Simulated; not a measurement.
**KBr: response to a displaced atom**

Aim: deform KBr (atom 1 (K) moved by (0.069, 0.069, 0.069) Å) and compute stress, forces and field gradients with LAPW, PAW and all-electron datasets made for the crystal.

Method: DFT r²SCAN, scalar-relativistic.

### 1 The starting structure

It takes space group Fm-3m (No. 225, cubic). Conventional cell: a = 6.589 Å, b = 6.589 Å, c = 6.589 Å, α = 90.00°, β = 90.00°, γ = 90.00°. Around K (site symmetry m-3m) lie 6 Br at 3.29 Å. Br (site symmetry m-3m) is surrounded by 6 K at 3.29 Å.

Structure file:

```cif
data_structure
_symmetry_space_group_name_H-M 'P 1'
_symmetry_Int_Tables_number 1
_cell_length_a 4.6592
_cell_length_b 4.6592
_cell_length_c 4.6592
_cell_angle_alpha 60.000
_cell_angle_beta 60.000
_cell_angle_gamma 60.000
_cell_volume 71.52
loop_
_atom_site_label
_atom_site_type_symbol
_atom_site_fract_x
_atom_site_fract_y
_atom_site_fract_z
_atom_site_occupancy
K1 K 0.00000 0.00000 0.00000 1
Br1 Br 0.50000 0.50000 0.50000 1
```

Atoms are numbered in the order of the input: K1, Br2.

### 2 The deformed structure

Space group Fm-3m before, R3m after.

### 3 All-electron LAPW

input.yaml reads:

```yaml
crystal:
  lattice:
    - [0.0, 3.2945409698, 3.2945409698]
    - [3.2945409698, 0.0, 3.2945409698]
    - [3.2945409698, 3.2945409698, 0.0]
  atoms:
    - { symbol: K, position: [0.0105146666, 0.0105146666, 0.0105146666] }
    - { symbol: Br, position: [0.5, 0.5, 0.5] }
kpoints:
  mp_grid: { grid: [7, 7, 7] }
scf:
  occupations: { method: fermi_dirac, width: 0.02 }
hamiltonian:
  xc: r2scan
  pseudopotentials: { kind: all_electron, lapw: { basis_error: 0.0005 } }
output:
  forces: true
  stress: true
  eigenvalues: true
```

The run is started by

```sh
$ dft run input.yaml --threads 1 --pin off --max-ram 2048MiB --backend cpu --events-out ev --progress --plain --runs-dir out
```

### 4 PAW on the default files

Changes to input.yaml since step 3:

```diff
@@ -14,3 +14,3 @@
   xc: r2scan
-  pseudopotentials: { kind: all_electron, lapw: { basis_error: 0.0005 } }
+  pseudopotentials: { kind: paw }
 output:
@@ -19 +19,2 @@
   eigenvalues: true
+  efg: { contact_densities: true }
```

### 5 All-electron PAW on datasets made for the crystal

Changes to input.yaml since step 4:

```diff
@@ -14,3 +14,3 @@
   xc: r2scan
-  pseudopotentials: { kind: paw }
+  pseudopotentials: { kind: all_electron, datasets: crystal }
 output:
```

(Steps that only read results are left out.)

What does the calculation give? Wanted: pressure; largest shear or deviatoric stress; force on K1 along the move.

**Answer**, as computed:

```
                                 quantity                                           value
                                 pressure  LAPW 0.22, PAW 0.23, crystal datasets 0.22 GPa
largest shear or deviatoric stress (LAPW)                                        0.03 GPa
               force on K1 along the move                                     -0.162 eV/Å
```

The force on K1 points against the move, a stiffness of 1.35 eV/Å² with all periodic images moving together. No run of the undeformed cell stands beside it, so the pressure holds what the given cell had before the change. PAW: stress within 0.01 GPa of LAPW, forces within 1 meV/Å. Crystal datasets: stress within 0.01 GPa of LAPW, forces within 1 meV/Å.

Time and hardware: 3 timed runs behind this (inputs of 2 atoms) took 9.4 to 12 s of wall time each, on one thread of Arm Neoverse V2. The hosts were shared with other jobs. The program was a development build.
